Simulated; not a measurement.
**SrSi: how the free axis answers a strain**

SrSi, Cmcm, a = 4.829 Å, b = 11.313 Å, c = 4.053 Å. The structure is a COD entry; whether it is the stable form wasn't checked. The program: r2SCAN, PAW, 500 eV, Γ-centred 8×4×10 mesh on 8 atoms, Gaussian smearing 0.10 eV; no spin polarisation. Series: uniaxial strain along c, with a, b and atoms relaxed; x is the strain in per cent. y is the change of a in per cent of 4.829 Å.

```
x (%) y (%)
 -4.5   1.02
 -3.0   0.69
 -1.5   0.33
  0.0   0.00
  1.5      ?
  3.0  -0.61
  4.5  -0.91
```

**Question.** Fit y = c1 x + c2 x² to the other rows, say what c1 measures, and predict the missing y.

**Answer.** Least squares on the rows shown. y = −0.2151 x + 0.003002 x². So −c1 = 0.215 is Poisson's ratio for this pair of axes. At x = 1.5 the fit asked for gives -0.32 %. The run gave -0.30 %, so the fit is 0.02 % too low, a small miss on the scale of the series.

Cost: 7 runs of about 38 core-minutes in all, on Intel Xeon Processor @ 2.70GHz (shared hosts).